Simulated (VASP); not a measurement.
The system is MgO2.

```
Mg O
1.0
     4.82861    0.00000    0.00000
     0.00000    4.82861    0.00000
     0.00000    0.00000    4.82861
Mg O
4 8
Direct
  0.00000 0.00000 0.00000
  0.50000 0.00000 0.50000
  0.50000 0.50000 0.00000
  0.00000 0.50000 0.50000
  0.58942 0.91058 0.08942
  0.91058 0.08942 0.58942
  0.08942 0.58942 0.91058
  0.41058 0.41058 0.41058
  0.58942 0.58942 0.58942
  0.91058 0.41058 0.08942
  0.08942 0.91058 0.41058
  0.41058 0.08942 0.91058
```

The cell is a database's computed one.

Base run:

| Quantity | Value |
| --- | --- |
| Program | VASP 6.6.1 |
| Functional | BLYP |
| Potentials or basis | VASP PAW PBE potentials, release 64 (Mg, O) |
| Cutoff | 520 eV |
| k mesh | 6 × 6 × 6 |
| Occupations | fermi-dirac, width 0.05 eV |
| Spin | no spin polarisation |

Its results: band gap on the k mesh 4.06 eV, indirect (least direct gap 4.18 eV).

Task: The run is repeated on the same cell with these changes: functional from BLYP to PW91; further incar settings from ALGO = Normal; EDIFF = 1e-06 to ALGO = Fast; EDIFF = 1e-07. What comes out?

Result: Band gap on the k mesh 3.96 eV, indirect (least direct gap 4.09 eV).

Wall time of the runs with 12 atoms in the input: BLYP band structure, 6.7 min; PW91 band structure, 7.7 min. They ran on one MPI rank of AMD EPYC 7R43 (Zen 3). Launch command: `mpirun -np 1 vasp_std > vasp.out`. Each time covers all that its run computed. The hosts were shared with other jobs, which can slow a run.
